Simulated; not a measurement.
The system is ThSb2.

```
CELL_PARAMETERS angstrom
4.35300 0.00000 0.00000
0.00000 4.35300 0.00000
0.00000 0.00000 9.17200
ATOMIC_POSITIONS crystal
Th 0.50000 0.00000 0.72500
Th 0.00000 0.50000 0.27500
Sb 0.50000 0.00000 0.36300
Sb 0.00000 0.50000 0.63700
Sb 0.50000 0.50000 0.00000
Sb 0.00000 0.00000 0.00000
```

| Quantity | Value |
| --- | --- |
| Program | unnamed code |
| Task | single point |
| Functional | PBE |
| Potentials or basis | built-in PAW |
| Cutoff | 420 eV (not typed: the program's choice for these potentials) |
| k mesh | 6 × 6 × 3 |
| Occupations | fermi-dirac, width 0.05 eV |
| Spin | no spin polarisation |

On this cell: pressure 2.5 GPa; largest force 0.207 eV/Å; band gap on the k mesh none (metal or under the smearing width).

The same run follows on a disturbed copy (atoms moved at random, drawn with an rms of 0.05 Å):

```
Th Sb
1.0
     4.35300    0.00000    0.00000
     0.00000    4.35300    0.00000
     0.00000    0.00000    9.17200
Th Sb
2 4
Direct
  0.50115 0.00224 0.72065
  0.98950 0.50236 0.27858
  0.50103 0.00113 0.36715
  0.99719 0.50125 0.64209
  0.49046 0.48935 0.00423
  0.01378 0.00808 0.99903
```

What does the disturbed cell give?

The energy (extrapolated to zero smearing) moves by +7.1 meV/atom; pressure 2.7 GPa; largest force 0.448 eV/Å; band gap on the k mesh none (metal or under the smearing width).

Forces on the atoms (eV/Å):
```
Th  -0.012 -0.104  0.248
Th   0.271  0.014  0.166
Sb  -0.249  0.012  0.022
Sb   0.079  0.041 -0.363
Sb   0.261  0.306 -0.148
Sb  -0.350 -0.270  0.075
```

Stress tensor (GPa, compression positive):
```
 3.44 -0.04 -0.44
-0.04  3.24  0.24
-0.44  0.24  1.34
```

Caveats: spin-orbit coupling is left out, which moves the levels of the heavy elements.

Run times: of two timed runs behind this (PBE single point; inputs of 6 atoms), the shorter took 8.7 s of wall time and the longer 38 s, on 2 threads of Arm Neoverse V1. Launch command: `dft run input.yaml --threads 2 --pin off --max-ram 5120MiB --backend cpu --events-out ev --progress --plain --runs-dir out`. The hosts were shared, so the times are rough. The program was a development build.
